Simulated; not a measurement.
**MgTe under changes of volume**

One of the cells (32.423 Å³/atom); the others are scaled copies at fixed shape and fractional positions:

```xyz
4
Lattice="4.5200 0.0000 0.0000 -2.2600 3.9144 0.0000 0.0000 0.0000 7.3300" Properties=species:S:1:pos:R:3 pbc="T T T"
Te    2.2600    1.3048    6.4870
Te    0.0000    2.6096    2.8220
Mg    2.2600    1.3048    3.6650
Mg    0.0000    2.6096    0.0000
```

- Program: an electronic-structure code
- Functional: LDA
- Potentials or basis: built-in PAW
- Cutoff: 420 eV (not typed: the program's choice for these potentials)
- k mesh: 7 × 7 × 4
- Occupations: fermi-dirac, width 0.05 eV
- Spin: no spin polarisation

```tsv
volume (Å³/atom)	energy over the lowest point (meV/atom)	pressure (GPa)	gap on the mesh (eV)	largest force (eV/Å)
30.477	?	?	?	?
31.126	5.72	1.6	2.51	0.243
31.774	1.14	0.7	2.41	0.231
32.423	0.00	-0.1	2.32	0.219
33.071	1.94	-0.8	2.23	0.209
33.720	6.68	-1.5	2.14	0.199
34.368	13.92	-2.1	2.06	0.189
```

Task: What does the run at 30.477 Å³/atom give?

Result: Energy over the lowest point 14.10 meV/atom; pressure 2.6 GPa; gap on the mesh 2.61 eV; largest force 0.255 eV/Å.

Worked out: A Birch-Murnaghan fit of order 3 (a polynomial in V^(-2/3)) to the other rows has its minimum at 32.33 Å³/atom with B0 = V·E''(V) = 39 GPa and B' = 4.2 at fixed shape and positions, which overstates the stiffness. It gives 14.12 meV/atom at 30.477 Å³/atom, against the run's 14.10, and -dE/dV = 2.6 GPa, against 2.6. A straight line through the other rows of the gap, of slope -4.54 eV per unit of ln V (its deformation potential), extrapolates to 2.60 eV, against the run's 2.61.

Energies are extrapolated to zero smearing.

Caveats: odd divisions of the mesh miss points on the zone boundary, where band edges often lie, so the gap on the mesh can be too wide; spin-orbit coupling is left out, which moves the levels of the heavy elements; the PAW data sets come from PBE, with cores solved anew for the run's functional, which leaves a small shift of forces and pressure.

Cost: 7 timed runs behind this (LDA single point; inputs of 4 atoms) took 6.2 to 10 s of wall time each (median 7.2 s), on one thread of Intel Xeon at 2.3 GHz. Launch command: `dft run input.yaml --threads 1 --pin off --max-ram 3584MiB --backend cpu --events-out ev --progress --plain --runs-dir out`. The hosts were shared, and the program was a development build.
